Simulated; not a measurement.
What moves the field gradients of Bi2Se3?

Cell of run 1: an entry of the Crystallography Open Database (COD).

```
CELL_PARAMETERS angstrom
2.07150 1.19598 9.54533
-2.07150 1.19598 9.54533
0.00000 -2.39196 9.54533
ATOMIC_POSITIONS crystal
Bi 0.40080 0.40080 0.40080
Bi 0.59920 0.59920 0.59920
Se 0.00000 0.00000 0.00000
Se 0.21170 0.21170 0.21170
Se 0.78830 0.78830 0.78830
```

Atom numbers follow the list; atoms alike are taken as one site, whose name carries the number of the first.

Relaxed positions (PBE, cell held):

```
CELL_PARAMETERS angstrom
2.07150 1.19598 9.54533
-2.07150 1.19598 9.54533
0.00000 -2.39196 9.54533
ATOMIC_POSITIONS crystal
Bi 0.40061 0.40061 0.40061
Bi 0.59939 0.59939 0.59939
Se 0.00000 0.00000 0.00000
Se 0.21115 0.21115 0.21115
Se 0.78885 0.78885 0.78885
```

All runs are DFT with the program (plane waves and PAW, scalar-relativistic unless spin–orbit coupling is named, Γ-centred meshes, Fermi–Dirac smearing where given) in this cell.

Run 1: PBE, atoms as given; 420 eV, 9×9×9 k-points, smearing 0.02 eV.
Run 2: PBE, atoms relaxed; 420 eV, 9×9×9 k-points, smearing 0.02 eV.
Run 3: r2SCAN, at the relaxed atoms; 500 eV, 9×9×9 k-points, smearing 0.02 eV.
Run 4: PBE with spin–orbit coupling, at the relaxed atoms; 420 eV, 9×9×9 k-points, smearing 0.02 eV.
Run 5: LDA, at the relaxed atoms; 420 eV, 9×9×9 k-points, smearing 0.02 eV.

| run | Bi V_zz (η) | Se3 V_zz (η) | Se4 V_zz (η) |
| --- | --- | --- | --- |
| 1 | 0.76 (0.00) | 7.50 (0.00) | -2.18 (0.00) |
| 2 | ? | ? | ? |
| 3 | 1.31 (0.00) | 7.32 (0.00) | -2.02 (0.00) |
| 4 | -0.21 (0.00) | 7.91 (0.00) | 0.13 (0.00) |
| 5 | 0.62 (0.00) | 7.24 (0.00) | -1.13 (0.00) |

V_zz in 10²¹ V/m².

(1) Estimate the row of run 2.

Answers

(1) Bi: 0.67 (0.00); Se3: 7.30 (0.00); Se4: -1.25 (0.00). It lies nearest to run 5, from whose tensors on these sites it differs by 0.12 at most (largest principal value of the difference, on Se4). Taken one at a time, spin–orbit coupling moves the tensors on these sites by up to 1.38 (largest principal value of the change, on Se4), the positions of the atoms (as given or relaxed) by 0.92 (Se4), the functional (between the two that differ most) by 0.89 (Se4). Without a gap such differences can lie within the error of the k-mesh, so this order isn't firm.

Semilocal functionals make gaps too small and can close them, so the real compound need not be a metal. In runs 1, 2, 3, 4 the gap is small for the k-mesh or the smearing, and small gradients can still move by 0.1 × 10²¹ V/m² or more. In run 5 there is no gap above 0.1 eV, so the gradients can move by 10 % or more with the k-mesh. Run 1: The values hang on the deposited positions: relaxing the atoms moves V_zz on Se4 from -2.18 to -1.25.

Cost: 5 timed runs behind this (inputs of 5 atoms) took 18 s to 2 min of wall time each (median 43 s), on 4 threads of Arm Neoverse N1. Launch command: `dft run input.yaml --threads 4 --pin off --max-ram 8192MiB --backend cpu --events-out ev --progress --plain --runs-dir out`. The hosts were shared, and the program was a development build.
